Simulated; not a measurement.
# HfZn2: computed properties

Method: DFT PBEsol, scalar-relativistic, plane waves, PAW.

Cutoff 420 eV; k points 8×8×8 on the computed 6-atom cell (Γ-centred); Gaussian smearing, width 0.10 eV; no spin polarisation.

The structure is relaxed at this level of theory with its symmetry kept. Whether it is the stable form of this composition wasn't checked.

```xyz
6
Lattice="0.0000 3.6165 3.6165 3.6165 0.0000 3.6165 3.6165 3.6165 0.0000" Properties=species:S:1:pos:R:3 pbc="T T T"
Hf    3.6165    3.6165    3.6165
Hf    5.4248    5.4248    5.4248
Zn    0.9041    0.9041    0.9041
Zn    0.9041    2.7124    2.7124
Zn    2.7124    2.7124    0.9041
Zn    2.7124    0.9041    2.7124
```

Question: Formation energy from the elements' standard states (uncorrected)?

Answer: -0.239 eV/atom.

Question: Density of states at the Fermi level?

Answer: 8.95 states/eV per cell.

Question: Löwdin character within 0.5 eV of the Fermi level?

Answer: Hf 5d 76 %, unprojected 16 %.

Question: Bulk modulus?

Answer: 124 GPa.

Question: Its pressure derivative?

Answer: 4.3.

Question: Bader charges (e)?

Answer: Hf (2 in the cell) 0.99, Zn (4 in the cell) -0.50.

Spin-orbit coupling is left out, which matters for the bands of heavy elements.

Cost: 8 of the runs behind this (inputs of 2 to 6 atoms) took 0.83 to 80 s of wall time each (median 14 s), on 1 to 4 threads of Arm Neoverse V1 (where recorded). Some hosts were shared with other jobs. The program was a development build.
